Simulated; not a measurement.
Here is a calculation.

Contents of input.yaml:

```yaml
crystal:
  lattice:
    - [1.4804461043, 0.8547359568, 5.403350922]
    - [-1.4804461043, 0.8547359568, 5.403350922]
    - [0.0, -1.7094719137, 5.403350922]
  atoms:
    - { symbol: W, position: [0.003314, 0.003314, 0.003314] }
    - { symbol: "N", position: [0.411516, 0.411516, 0.411516] }
    - { symbol: "N", position: [0.596076, 0.596076, 0.596076] }
    - { symbol: Li, position: [0.829095, 0.829095, 0.829095] }
hamiltonian:
  xc: pbe
  pseudopotentials: { kind: paw }
kpoints:
  mp_grid: { grid: [10, 10, 10] }
scf:
  occupations: { method: fermi_dirac, width: 0.05 }
output:
  forces: true
  stress: true
  eigenvalues: true
  write_density: true
  write_potential: true
  elf: true
  volumetric_format: npy
```

Potentials or basis: built-in PAW.

Run with:

```sh
$ dft run input.yaml --threads 2 --pin off --max-ram 5120MiB --backend cpu --events-out ev --progress --plain --runs-dir out
```

**Question.** Predict the band gap on the k mesh.

**Answer.** None (metal or under the smearing width).

**Question.** Estimate the pressure.

**Answer.** -2.1 GPa.

**Question.** Predict the largest force.

**Answer.** 0.173 eV/Å.

Forces on the atoms (eV/Å):
```
W    0.000  0.000 -0.018
N    0.000  0.000 -0.151
N    0.000  0.000  0.173
Li   0.000  0.000 -0.005
```

Caveat: the pressure holds a Pulay correction of +0.5 GPa for the finite cutoff. Spin-orbit coupling is left out, which matters for the levels of W.

The PBE single point behind this (4 atoms in its input) needed 4.9 s on 2 threads of Intel Xeon at 2.7 GHz, with a peak memory of 0.43 GiB. The host was shared, and the program was a development build.
